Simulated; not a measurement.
# Clamped-ion strain scan in LiC

All numbers below come from DFT PBEsol, scalar-relativistic, plane waves, PAW. Settings: plane waves to 420 eV, k-mesh 8×8×8 (Γ-centred), Gaussian smearing 0.05 eV. No spin polarisation. Energies are free energies at this smearing, counted from the undisturbed cell; pressure is positive in compression.

Zero of the scan (relaxed at this level; it needn't be the usual structure):

```
Li C
1.0
    -1.78655    2.40274    2.65248
     1.78655   -2.40274    2.65248
     1.78655    2.40274   -2.65248
Li C
2 2
Cartesian
  0.0000 2.4027 1.2655
  1.7865 0.0000 1.3870
  0.0000 0.6284 0.0000
  0.0000 4.1770 0.0000
```

The cell is strained by ε times the Voigt pattern (0, 0, 0, 0, 0, 1) (xx, yy, zz, yz, xz, xy; engineering shear) with fractional coordinates fixed.

| ε | ΔE (meV/atom) | stress summed along the pattern (GPa, tension positive) | pressure (GPa) | gap on the mesh (eV) |
| --- | --- | --- | --- | --- |
| -0.1500 | 14.2 | -2.76 | -0.2 | 3.22 |
| -0.0750 | ? | -1.32 | -0.1 | ? |
| 0.0000 | 0.0 | 0.00 | 0.0 | 3.16 |
| 0.0187 | 0.2 | 0.32 | 0.0 | 3.16 |
| 0.0375 | 0.9 | 0.65 | 0.0 | 3.16 |
| 0.0562 | 1.9 | 0.98 | 0.0 | 3.17 |
| 0.0937 | 5.4 | ? | -0.1 | ? |
| 0.1125 | 7.9 | 2.01 | -0.1 | 3.19 |
| 0.1312 | 10.8 | 2.38 | -0.2 | 3.21 |

By symmetry 0.1500 repeats -0.1500, -0.1125 repeats 0.1125, 0.0750 repeats -0.0750, -0.0375 repeats 0.0375 in energy; the slope of the energy along the path changes sign there.

(1) Give the withheld values.

Results:

(1) ΔE (meV/atom) at ε = -0.0750: 3.5; gap on the mesh (eV) at ε = -0.0750: 3.18; stress summed along the pattern (GPa, tension positive) at ε = 0.0937: 1.66; gap on the mesh (eV) at ε = 0.0937: 3.18.

Cost: 9 runs of about 0.61 core-minutes in all, on Arm Neoverse V1 (shared hosts).